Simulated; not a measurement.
**What moves the pressure of HgSe?**

```
CELL_PARAMETERS angstrom
0.00000 3.09633 3.09633
3.09633 0.00000 3.09633
3.09633 3.09633 0.00000
ATOMIC_POSITIONS crystal
Hg 0.00000 0.00000 0.00000
Se 0.25000 0.25000 0.25000
```

Atom numbers follow the list: Hg1, Se2.

Structure from Materials Project entry mp-820 (possibly hypothetical), not relaxed further.

These are results of DFT, PBEsol, all-electron LAPW, scalar-relativistic, not measurements.

Numerical set-up: a Γ-centred 10×10×10 k mesh, Fermi–Dirac smearing of 0.05 eV, basis error target 0.25 meV/atom, no spin polarisation.

Spin–orbit coupling is off unless a change turns it on.

In this reference run the pressure is -1.4 GPa (positive in compression). Each change below is made alone, on the same k mesh, with fractional coordinates held unless an atom is moved; x, y and z are the Cartesian axes.

Task: Order the changes by the shift of the pressure, most negative first.
A. x and y strained by +3 %, z held
B. x and y strained by -1.5 %, z held
C. volume scaled by 1.025
D. atom 2 (Se) moved by (0.2000, 0.0000, 0.0000) Å

Result: A (-2.3 GPa), C (-1.0 GPa), D (+0.7 GPa), B (+1.5 GPa).

Cost: 5 timed runs behind this (inputs of 2 atoms) took 34 s to 3 min of wall time each (median 96 s), on one thread of AMD EPYC 7R43 (Zen 3), where recorded. Launch command: `dft run input.yaml --threads 1 --pin off --max-ram 2048MiB --backend cpu --events-out ev --progress --plain --runs-dir out`. Some hosts were shared with other jobs. The program was a development build.
